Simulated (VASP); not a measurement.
Runs of VASP 6.6.1 on W7S16 (a cell with a defect). The cell holds a defect, 23 atoms: a = 6.306 Å, b = 6.306 Å, c = 12.323 Å, α = 90.00°, β = 90.00°, γ = 120.00°. 

| task | spin | fixed moment (μB) | cell | gap on the mesh (eV) | moment (μB) | largest force (eV/Å) |
| --- | --- | --- | --- | --- | --- | --- |
| single point | collinear, ferromagnetic start | - | as given | none | (a) | 0.98 |
| single point | off | - | as given | none | - | 0.98 |
| single point | collinear, ferromagnetic start | 1 | as given | - | 1.00 | 1.12 |
| relaxation of the atoms | collinear, ferromagnetic start | - | atoms relaxed | none | 0.65 | 0.01 |
| single point | collinear, ferromagnetic start | 3 | as given | - | 3.00 | 1.02 |

Alike in all rows: level PBEsol; potentials or basis VASP PAW PBE potentials, release 64 (W_sv, S); k mesh 3 × 3 × 2; cutoff (eV) 350; smearing gaussian 0.03 eV; the mesh is coarse, so values aren't converged.

Task: Fill in the values left out.

Result: (a) 0.14.

Caveats: all runs use coarse meshes; the cell is charged against a uniform background, so pressure and absolute levels hang on convention; the PAW data sets were made with another functional, which shifts forces and pressure a little; the total moment is fixed, so each spin has its own Fermi level (some runs).

A k mesh can miss the band edges, and the runs leave out spin-orbit coupling on W.

A gap of «none» marks a metal or a gap under the smearing width.

Wall times with 23 atoms in the input: PBEsol single point (4 runs), 3.7 to 13 min each; PBEsol relaxation, 46 min. They ran on one MPI rank of Intel Xeon 6975P-C (Granite Rapids). Launch command: `mpirun -np 1 vasp_std > vasp.out`. The times give a sense of scale, and aren't a controlled comparison. The hosts were shared with other jobs.
